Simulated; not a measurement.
# B2W (100): surface energy and levels

This session takes B2W and sets out to compute energy, relaxation and work function or band edges of the (100) face.

Program: an electronic-structure code. Level of theory: DFT PBE, scalar-relativistic, plane waves, PAW. These are calculated values, not measurements.

4 further runs of the same task are left out: 1 that didn't finish, 3 set aside as unsound or not needed.

## Step 1: The starting structure

Symmetry: P6/mmm, No. 191, hexagonal system. The conventional cell has a = 3.020 Å, b = 3.020 Å, c = 3.366 Å, α = 90.00°, β = 90.00°, γ = 120.00°. B (site symmetry -6m2) has 3 B at 1.74 Å and 6 W at 2.42 Å as nearest neighbours. W (site symmetry 6/mmm) has 12 B at 2.42 Å as nearest neighbours.

Structure file:

```cif
data_structure
_symmetry_space_group_name_H-M 'P 1'
_symmetry_Int_Tables_number 1
_cell_length_a 3.0198
_cell_length_b 3.0198
_cell_length_c 3.3660
_cell_angle_alpha 90.000
_cell_angle_beta 90.000
_cell_angle_gamma 120.000
_cell_volume 26.58
loop_
_atom_site_label
_atom_site_type_symbol
_atom_site_fract_x
_atom_site_fract_y
_atom_site_fract_z
_atom_site_occupancy
B1 B 0.33333 0.66667 0.50000 1
B2 B 0.66667 0.33333 0.50000 1
W1 W 0.00000 0.00000 0.00000 1
```

This cell was relaxed beforehand with the same method: volume 8.86 Å³/atom, gap on the mesh none (metal).

## Step 2: The bulk in the cell of the plane

Input file input.yaml:

```yaml
crystal:
  lattice:
    - [3.0198130342, 0.0, 0.0]
    - [0.0, 3.3659609279, 0.0]
    - [1.5099065171, 0.0, 2.6152348023]
  atoms:
    - { symbol: B, position: [0.3333333333, 0.5, 0.3333333333] }
    - { symbol: B, position: [0.6666666667, 0.5, 0.6666666667] }
    - { symbol: W, position: [0.0, 0.0, 0.0] }
basis:
  ecutwfc: 420
kpoints:
  mp_grid: { grid: [11, 10, 13] }
hamiltonian:
  xc: pbe
scf:
  occupations: { method: gaussian, width: 0.1 }
output:
  forces: true
  stress: true
  eigenvalues: true
  write_density: true
  write_potential: true
  elf: true
  volumetric_format: npy
```

Command:

```
$ dft run input.yaml --threads 2 --pin off --max-ram 5632MiB --backend cpu --events-out ev --progress --plain --runs-dir out
```

What it wrote:

```text
[... 32 lines left out ...]
SCF 1 converged in 6 iterations: F = -10696.899500 eV  dr2 = 2.18e-10
SCF converged after 6 iterations
Free energy (F): -10696.899500 eV
Harris-Foulkes:  -10696.899500 eV  (|F-HF|=5.46e-12)
Internal energy: -10696.892354 eV  (E = F + TS)
E sigma→0 (E₀):  -10696.895927 eV
Entropy (-TS):   -0.007145 eV (-2.382 meV/atom)
Fermi energy:    20.358505 eV
--- Per-component energies (eV) ---
  E_band       = -56.264775
  E_kinetic    = 555.681658
  E_local      = -700.406106  (includes V_loc(G=0)·N_el)
  E_nonlocal   = 22.597142
  E_hartree    = 257.748742
  E_xc         = -333.735181
  E_vxc        = -318.488461  (∫ρ·V_xc dr)
  E_paw        = -8720.186193  (= ΣΔE_a)
  E_vpaw       = -131.146713  (= ΣTr[D̂ρ^β])
  E_aug_tail   = -0.000049  (compensation charges beyond the density's cutoff)
  E_ewald      = -1778.592367
  E_smearing   = -0.007145  (= −TS)
  E_closure    = 0.000000  (closes the sum)
  Σ components = -10696.899500   (vs F -10696.899500, Δ=0.00e0)
--- Forces (eV/Å), atoms counted from 1 ---
  atom   1  B      0.00304455     0.00000000     0.00881520
  atom   2  B     -0.00304455    -0.00000000    -0.00881520
  atom   3  W      0.00000000     0.00000000    -0.00000000
  max |Σ_I F_I| component: 1.73e-18 eV/Å
--- Stress (GPa, compression-positive) ---
       -0.339797      -0.000000      -0.010223
       -0.000000      -0.014627       0.000000
       -0.010223       0.000000       0.399586
  P = ⅓ Tr σ = 0.0151 GPa (0.151 kbar)
--- Band table (eV; the first three rows and the last of 432) ---
  k-point 0: bands = ["-54.6140", "-18.9803", "-18.6460", "-18.6388", "4.6156", "14.7678", "15.5811", "15.5834", "15.9931", "20.8746", "20.8791", "22.7004", "22.7023", "24.6173"]
  k-point 1: bands = ["-54.6120", "-18.9751", "-18.6756", "-18.6498", "4.7472", "14.8892", "15.2656", "15.6265", "15.8022", "20.8074", "21.1661", "22.0470", "22.2327", "24.9041"]
  k-point 2: bands = ["-54.6065", "-18.9610", "-18.7656", "-18.6713", "5.1316", "14.4529", "15.2038", "15.3621", "15.7223", "20.6221", "21.0007", "21.6689", "21.8141", "25.1584"]
  k-point 431: bands = ["-54.5746", "-19.1596", "-19.0345", "-18.7812", "8.3858", "11.1262", "13.4658", "13.5234", "15.7787", "21.2327", "22.9838", "23.9202", "24.6821", "25.1738"]
```

It took 6.5 s on 2 threads of Arm Neoverse V1, shared host; peak memory 0.42 GiB.

Bulk reference and slab share their plane, in-plane mesh and smearing. Its energy with the smearing taken to zero: -3565.6320 eV/atom.

## Step 3: Cutting the (100) slab

Miller indices refer to the conventional cell of the relaxed bulk, P6/mmm (No. 191): a = 3.020 Å, b = 3.020 Å, c = 3.366 Å, α = 90.00°, β = 90.00°, γ = 120.00°.

Cut from the relaxed bulk: a (100) slab, 9.6 Å thick as cut, with 15 Å of vacuum; its outer planes are B (top) and B (bottom).

The slab as cut. Its planes from the bottom up:

| plane | atoms per cell | height over the lowest (Å) |
| --- | --- | --- |
| 1 | B | 0.00 |
| 2 | W | 0.87 |
| 3 | B | 1.74 |
| 4 | B | 2.62 |
| 5 | W | 3.49 |
| 6 | B | 4.36 |
| 7 | B | 5.23 |
| 8 | W | 6.10 |
| 9 | B | 6.97 |
| 10 | B | 7.85 |
| 11 | W | 8.72 |
| 12 | B | 9.59 |

## Step 4: Single point on the unrelaxed (100) slab

The cell repeats along c, and a dipole correction in the vacuum removes the field between the copies.

Input file input.yaml:

```yaml
crystal:
  lattice:
    - [3.0198130342, 0.0, 0.0]
    - [0.0, 3.3659609279, 0.0]
    - [0.0, 0.0, 24.589194275]
  atoms:
    - { symbol: B, position: [0.0, 0.5, 0.3050120275] }
    - { symbol: W, position: [0.5, 0.0, 0.3404643861] }
    - { symbol: B, position: [0.0, 0.5, 0.3759167448] }
    - { symbol: B, position: [0.5, 0.5, 0.4113691034] }
    - { symbol: W, position: [0.0, 0.0, 0.446821462] }
    - { symbol: B, position: [0.5, 0.5, 0.4822738207] }
    - { symbol: B, position: [0.0, 0.5, 0.5177261793] }
    - { symbol: W, position: [0.5, 0.0, 0.553178538] }
    - { symbol: B, position: [0.0, 0.5, 0.5886308966] }
    - { symbol: B, position: [0.5, 0.5, 0.6240832552] }
    - { symbol: W, position: [0.0, 0.0, 0.6595356139] }
    - { symbol: B, position: [0.5, 0.5, 0.6949879725] }
basis:
  ecutwfc: 420
kpoints:
  mp_grid: { grid: [11, 10, 1] }
hamiltonian:
  xc: pbe
scf:
  occupations: { method: gaussian, width: 0.1 }
output:
  forces: true
  eigenvalues: true
efield:
  axis: 3
  dipole_correction: true
  ramp_width: 0.04
```

Command:

```
$ dft run input.yaml --threads 2 --pin off --max-ram 5632MiB --backend cpu --events-out ev --progress --plain --runs-dir out
```

What it wrote:

```text
Warning: RAYON_NUM_THREADS=2 ignored (pool sized by the plan → 2); use --threads N
Engine: dft, aarch64-unknown-linux-gnu
Pseudopotentials: kind: paw
Pseudopotential: B, paw, valence charge 3, recommended cutoff 420 eV (normal), B.paw
Pseudopotential: W, paw, valence charge 14, recommended cutoff 420 eV (normal), W.paw
Functional definition: PBE
  parameter kappa = 0.804
  parameter beta = 0.06672455060314922
  exchange = pbe_x(kappa = kappa, mu = beta*pi^2/3)
  correlation = pbe_c(beta = beta)
Crystal: 12 atoms, lattice volume = 249.939 Å³
Basis set: ecut = 420 eV, 4883 PW (Γ), exchange–correlation on 48×48×360 points (8 copies of the dense FFT grid, shifted against one another)
Bands: 52, of which v1, the nominal top of the filled ones, is band 40 counted from 1 (39 counted from 0)
Symmetry: 4 space group operations
k-points: 36 of 110
Non-local potential: B, projectors of the file, l = 0: 2, l = 1: 2, l = 2: 1
Non-local potential: W, projectors of the file, l = 0: 3, l = 1: 2, l = 2: 2, l = 3: 1
PAW form: soft (Blöchl's): semilocal exchange-correlation on the pseudo side does not see the compensation charge
PAW one-centre angular grid: B, 110 points (default); XC on 64 Gauss nodes
PAW one-centre angular grid: W, 590 points (default); XC on 64 Gauss nodes
Initial density: superposition of atomic densities (neutral atoms: chi_scale 0, normalization atom), corrected by the library's trained network
Initial wavefunctions: pseudopotential atomic-orbital guess
Functional: x = pbe(κ = 0.804, μ = 0.2195149727645171), c = pbe(β = 0.06672455060314922)
SCF iter   1: F=—  HF=-42783.745403 eV  |F-HF|=—  |Δ(HF+E_count)|=         —  Δρ=5.56e-3  dr2=3.02e-1  ethr=1.77e-3  p=0.000 e·Å  D=1.21e-13 V/Å  ΔV_dip=-0.00 eV  dr2_dipole=4.09e-9  V_vac-E_F(+/−)=5.61/5.61 eV  ⟨swp⟩=10.1  Hψ=9471  notcnv=0
efield: sawtooth ramp at fractional position 0.9800 (placed from the atoms, in the widest stretch of the axis that holds none; the zero of the levels goes with the place), width 0.0400; the density the first Hamiltonian is built on has a dipole p = 0.000 e·Å; the dipole correction subtracts the counter field D = 1.21e-13 V/Å, which shifts the + side's vacuum level by -0.00 eV against the − side's; the planar-averaged density in the ramp window peaks in size at 2.0e-5 e/Å³
preconditioner: auto → LDOS  [metal: Δε(μ)=0.027 eV  Ē_g=7.765 eV  σ=0.100 eV  W_gap=0.15  n_scr=48 (ndim 8)  ℏωp=16.3 eV  f_vac=0.488  D(μ)=5.72/eV (n_scr^D=28)  β→1.0]
SCF iter   2: F=—  HF=-42783.722795 eV  |F-HF|=—  |Δ(HF+E_count)|=   2.26e-2  Δρ=2.52e-3  dr2=7.15e-2  ethr=3.77e-4  p=0.000 e·Å  D=2.55e-6 V/Å  ΔV_dip=-0.00 eV  dr2_dipole=1.18e-7  V_vac-E_F(+/−)=5.61/5.61 eV  ⟨swp⟩=2.1  Hψ=3173  notcnv=0  defer=101
SCF iter   3: F=—  HF=-42783.718521 eV  |F-HF|=—  |Δ(HF+E_count)|=   4.27e-3  Δρ=5.83e-4  dr2=3.42e-3  ethr=8.94e-5  p=-0.000 e·Å  D=-8.03e-7 V/Å  ΔV_dip=0.00 eV  dr2_dipole=2.46e-11  V_vac-E_F(+/−)=5.61/5.61 eV  ⟨swp⟩=2.1  Hψ=2441  notcnv=0  defer=101
SCF iter   4: F=—  HF=-42783.718450 eV  |F-HF|=—  |Δ(HF+E_count)|=   7.11e-5  Δρ=2.16e-4  dr2=2.55e-4  ethr=4.28e-6  p=0.000 e·Å  D=1.78e-6 V/Å  ΔV_dip=-0.00 eV  dr2_dipole=3.84e-10  V_vac-E_F(+/−)=5.61/5.61 eV  ⟨swp⟩=3.2  Hψ=3152  notcnv=0  defer=101
SCF iter   5: F=—  HF=-42783.718408 eV  |F-HF|=—  |Δ(HF+E_count)|=   4.20e-5  Δρ=6.25e-5  dr2=3.54e-5  ethr=3.19e-7  p=0.000 e·Å  D=8.66e-7 V/Å  ΔV_dip=-0.00 eV  dr2_dipole=7.20e-11  V_vac-E_F(+/−)=5.61/5.61 eV  ⟨swp⟩=2.4  Hψ=3221  notcnv=0  defer=101
SCF iter   6: F=—  HF=-42783.718487 eV  |F-HF|=—  |Δ(HF+E_count)|=   7.91e-5  Δρ=1.58e-5  dr2=1.43e-6  ethr=4.42e-8  p=0.000 e·Å  D=3.45e-7 V/Å  ΔV_dip=-0.00 eV  dr2_dipole=4.78e-12  V_vac-E_F(+/−)=5.61/5.61 eV  ⟨swp⟩=2.9  Hψ=3450  notcnv=0  defer=64
SCF iter   7: F=—  HF=-42783.718487 eV  |F-HF|=—  |Δ(HF+E_count)|=   2.31e-7  Δρ=5.63e-6  dr2=1.66e-7  ethr=1.79e-9  p=0.000 e·Å  D=1.50e-7 V/Å  ΔV_dip=-0.00 eV  dr2_dipole=1.05e-12  V_vac-E_F(+/−)=5.61/5.61 eV  ⟨swp⟩=2.4  Hψ=2819  notcnv=0  defer=61
SCF iter   8: F=-42783.718487 eV  HF=-42783.718487 eV  |F-HF|=1.63e-8  |Δ(HF+E_count)|=   5.95e-8  Δρ=1.45e-6  dr2=8.32e-9  ethr=1.25e-10  p=0.000 e·Å  D=3.40e-8 V/Å  ΔV_dip=-0.00 eV  dr2_dipole=8.63e-14  V_vac-E_F(+/−)=5.61/5.61 eV  ⟨swp⟩=14.9  Hψ=9674  notcnv=0
SCF 1 converged in 8 iterations: F = -42783.718487 eV  dr2 = 8.32e-9
SCF converged after 8 iterations
Free energy (F): -42783.718487 eV
Harris-Foulkes:  -42783.718487 eV  (|F-HF|=1.63e-8)
Internal energy: -42783.688927 eV  (E = F + TS)
E sigma→0 (E₀):  -42783.703707 eV
Entropy (-TS):   -0.029560 eV (-2.463 meV/atom)
Fermi energy:    5.426700 eV
Dipole field:    D = 0.000000 V/Å  (p = 0.000001 e·Å, saw-weighted, corrected)
Work function:   Φ+ = 5.6067 eV   Φ− = 5.6067 eV
Levels:          The Fermi level and band energies are counted from a zero that moves with the ramp; work functions are not
--- Per-component energies (eV) ---
  E_band       = -1386.775309
  E_kinetic    = 2192.983784
  E_local      = -80860.485086  (includes V_loc(G=0)·N_el)
  E_nonlocal   = 92.144651
  E_hartree    = 39485.482512
  E_xc         = -1324.217006
  E_vxc        = -1259.622928  (∫ρ·V_xc dr)
  E_paw        = -34879.168999  (= ΣΔE_a)
  E_vpaw       = -522.760914  (= ΣTr[D̂ρ^β])
  E_aug_tail   = -0.000206  (compensation charges beyond the density's cutoff)
  E_efield     = 0.000000  (sawtooth field / dipole correction)
  E_vefield    = 0.000000  (∫n·V_field dr)
  E_ewald      = 32509.571423
  E_smearing   = -0.029560  (= −TS)
  E_closure    = 0.000000  (closes the sum)
  Σ components = -42783.718487   (vs F -42783.718487, Δ=0.00e0)
--- Forces (eV/Å), atoms counted from 1 ---
  atom   1  B     -0.00000000     0.00000000     0.50952239
  atom   2  W      0.00000000     0.00000000    -0.34725874
  atom   3  B      0.00000000     0.00000000    -0.02374604
  atom   4  B     -0.00000000    -0.00000000     0.11056106
  atom   5  W      0.00000000     0.00000000    -0.46930631
  atom   6  B      0.00000000     0.00000000    -0.04026570
  atom   7  B     -0.00000000     0.00000000     0.04026559
  atom   8  W     -0.00000000     0.00000000     0.46930602
  atom   9  B      0.00000000    -0.00000000    -0.11056026
  atom  10  B     -0.00000000    -0.00000000     0.02374652
  atom  11  W     -0.00000000     0.00000000     0.34725845
  atom  12  B      0.00000000    -0.00000000    -0.50952268
  max |Σ_I F_I| component: 3.03e-7 eV/Å
--- Band table (eV; the first three rows and the last of 36) ---
  k-point 0: bands = ["-69.5478", "-69.5303", "-69.3732", "-69.3731", "-34.0355", "-33.9016", "-33.8569", "-33.7962", "-33.6910", "-33.6553", "-33.6548", "-33.6264", "-33.5015", "-33.4630", "-33.4441", "-33.4424", "-9.9706", "-8.9264", "-7.4860", "-6.1828", "-3.7051", "-1.8939", "-0.6957", "-0.3297", "-0.0252", "0.1388", "0.2923", "0.6733", "0.7057", "0.8409", "0.9387", "1.1417", "1.1864", "1.8414", "1.9791", "4.4600", "4.5573", "5.0382", "5.4548", "5.5629", "5.6703", "5.9295", "6.0454", "6.2591", "6.3887", "6.7101", "6.9558", "6.9914", "7.2736", "7.4131", "7.6283", "8.1193"]
  k-point 1: bands = ["-69.5474", "-69.5299", "-69.3728", "-69.3728", "-34.0335", "-33.9171", "-33.8716", "-33.7946", "-33.6895", "-33.6689", "-33.6684", "-33.6251", "-33.5002", "-33.4618", "-33.4428", "-33.4411", "-9.8199", "-8.7980", "-7.3943", "-6.0221", "-3.8160", "-2.0073", "-0.7828", "-0.5517", "-0.3449", "-0.2384", "0.3494", "0.5135", "0.8460", "0.8475", "1.0499", "1.3468", "1.4645", "1.9245", "2.1040", "4.3084", "4.3947", "4.7797", "4.8687", "5.2809", "5.4070", "5.7081", "6.0616", "6.3190", "6.4716", "6.5292", "7.1703", "7.3149", "7.3994", "7.4507", "7.6710", "8.4746"]
  k-point 2: bands = ["-69.5464", "-69.5289", "-69.3718", "-69.3718", "-34.0283", "-33.9572", "-33.9096", "-33.7904", "-33.7042", "-33.7036", "-33.6857", "-33.6217", "-33.4968", "-33.4587", "-33.4395", "-33.4379", "-9.3880", "-8.4400", "-7.1720", "-5.5620", "-3.9824", "-2.3402", "-1.9552", "-0.8214", "-0.4036", "-0.1431", "-0.0210", "0.2507", "0.5929", "1.0139", "1.0268", "1.5749", "1.9770", "2.1880", "2.6120", "4.0748", "4.0799", "4.1984", "4.2923", "4.6740", "5.0448", "5.5095", "5.6280", "5.6783", "6.9324", "7.1394", "7.2312", "7.3234", "7.3312", "7.7790", "8.0825", "8.8457"]
  k-point 35: bands = ["-69.5187", "-69.5162", "-69.3531", "-69.3531", "-34.0592", "-34.0550", "-33.9826", "-33.9748", "-33.8707", "-33.8586", "-33.7482", "-33.7482", "-33.7095", "-33.6831", "-33.4724", "-33.4684", "-6.6954", "-6.4840", "-5.7519", "-5.6602", "-3.9095", "-3.4611", "-2.2396", "-2.2216", "-1.4577", "-1.4418", "-1.2852", "-1.2639", "-0.5425", "-0.0792", "0.6036", "0.6572", "2.1246", "2.1272", "2.4171", "2.4193", "5.2810", "5.3019", "6.1118", "6.3289", "6.6319", "6.6621", "7.2918", "7.3566", "7.7392", "8.3488", "8.6205", "9.1002", "9.4890", "9.6751", "9.9366", "9.9468"]
```

Wall time 24 s (2 threads of Arm Neoverse V1, shared host); peak memory 0.65 GiB.

This gives work function 5.61 eV.

Plane-averaged electrostatic potential energy of an electron across the slab, counted from the Fermi level:

(z (Å), V (eV)): (1.64, 5.61), (2.19, 5.61), (2.46, 5.61), (3.01, 5.61), (3.28, 5.61), (3.82, 5.61), (4.37, 5.60), (4.64, 5.60), (5.19, 5.58), (5.46, 5.53), (6.01, 5.24), (6.56, 3.79), (6.83, 1.71), (7.38, -7.70), (7.65, -12.19), (8.20, -16.59), (8.47, -17.02), (9.02, -14.33), (9.56, -8.94), (9.84, -9.15), (10.38, -14.88), (10.66, -16.57), (11.20, -17.02), (11.75, -13.31), (12.02, -10.19), (12.57, -10.19), (12.84, -13.31), (13.39, -17.02), (13.93, -16.57), (14.21, -14.88), (14.75, -9.15), (15.03, -8.94), (15.57, -14.33), (16.12, -17.02), (16.39, -16.59), (16.94, -12.19), (17.21, -7.70), (17.76, 1.71), (18.03, 3.79), (18.58, 5.24), (19.12, 5.53), (19.40, 5.58), (19.94, 5.60), (20.22, 5.60), (20.76, 5.61), (21.31, 5.61), (21.58, 5.61), (22.13, 5.61), (22.40, 5.61), (22.95, 5.61)

[end of part 1 of 2]
